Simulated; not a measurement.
## AlRh under changes of volume

One of the cells (13.196 Å³/atom); the others are scaled copies at fixed shape and fractional positions:

```
Rh Al
1.0
     2.97732    0.00000    0.00000
     0.00000    2.97732    0.00000
     0.00000    0.00000    2.97732
Rh Al
1 1
Cartesian
  1.4887 1.4887 1.4887
  0.0000 0.0000 0.0000
```

The cell comes from a database or a generator and needn't be the stable form of this composition.

| Property | Result |
| --- | --- |
| Program | unnamed code |
| Functional | PBE0 |
| Potentials or basis | built-in PAW |
| Cutoff | 420 eV (not typed: the program's choice for these potentials) |
| k mesh | 6 × 6 × 6 |
| Occupations | fermi-dirac, width 0.05 eV |
| Spin | no spin polarisation |

| volume (Å³/atom) | energy over the lowest point (meV/atom) | pressure (GPa) |
| --- | --- | --- |
| 12.404 | ? | ? |
| 12.668 | 10.20 | 8.0 |
| 12.932 | 1.23 | 3.0 |
| 13.196 | 0.00 | -1.5 |
| 13.460 | 5.76 | -5.5 |
| 13.724 | 17.77 | -9.0 |
| 13.988 | 35.36 | -12.3 |

What does the run at 12.404 Å³/atom give?

Energy over the lowest point 27.88 meV/atom; pressure 13.6 GPa.

Worked out: A Birch-Murnaghan fit of order 3 (a polynomial in V^(-2/3)) to the other rows has its minimum at 13.11 Å³/atom with B0 = V·E''(V) = 218 GPa and B' = 4.4. It gives 27.86 meV/atom at 12.404 Å³/atom, against the run's 27.88, and -dE/dV = 13.5 GPa, against 13.6.

Energies are extrapolated to zero smearing.

Caveats: the PAW data sets come from PBE, with cores solved anew for the run's functional, which leaves a small shift of forces and pressure; the thresholds are loose for stress.

Run times: 7 timed runs behind this (PBE0 single point; inputs of 2 atoms) took 20 to 29 s of wall time each (median 26 s), on one NVIDIA H100 GPU, with 2 threads of AMD EPYC 7R13 (Zen 3). The hosts were shared, so the times are rough. The program was a development build.
